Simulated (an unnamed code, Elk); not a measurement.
CaS: Kohn–Sham core eigenvalues

```
Ca S
1.0
     0.00000    2.84300    2.84300
     2.84300    0.00000    2.84300
     2.84300    2.84300    0.00000
Ca S
1 1
Direct
  0.00000 0.00000 0.00000
  0.50000 0.50000 0.50000
```

Atom numbers follow the list: Ca1, S2.

The conventional cell has a = 5.686 Å, b = 5.686 Å, c = 5.686 Å, α = 90.00°, β = 90.00°, γ = 90.00°. Ca (atom 1) has 6 S at 2.84 Å as nearest neighbours. S (atom 2) is surrounded by 6 Ca at 2.84 Å.

The cell is COD entry 1011236, as deposited and not checked against the literature; nothing was relaxed. It is an old determination, and later ones may differ.

All numbers below come from DFT, PBE, all-electron APW+lo, Dirac cores, scalar-relativistic bands (Elk 11.2.3 with local patches).

Settings: a Γ-centred 8×8×8 k mesh, Fermi–Dirac smearing of 0.0272 eV, R·Kmax = 8 on the mean sphere radius, lmax = 10, no spin polarisation; local orbitals for empty d or f shells were added to the species files; the unnamed code's LAPW agrees with Elk's plain run of this crystal within 0.15 eV in the gap (where the two part, Elk's levels and gaps are left out).

Levels are Kohn–Sham eigenvalues in eV below the valence-band top. Cores are solved by the Dirac equation on point nuclei, without Breit or QED terms; the bands are scalar-relativistic. These are initial-state values: measured binding energies are usually larger (except deep s levels of the heaviest atoms), while splittings and shifts carry over better.

S2 (sphere radius 2.20 bohr, 14.59 e inside): 1s 2397.3, 2s 203.49, 2p1/2 149.10, 2p3/2 147.84

Question: List the core levels of Ca1.

Answer: 1s 3940.9, 2s 406.18, 2p1/2 329.02, 2p3/2 325.33.

Question: What are the spin–orbit splittings of the core shells of Ca1?

Answer: 2p 3.7 eV.

Wall times with 2 atoms in the input: unnamed code, 6.9 s on one thread of Intel Xeon Platinum 8488C (Sapphire Rapids). The hosts were shared with other jobs. The unnamed code was a development build.
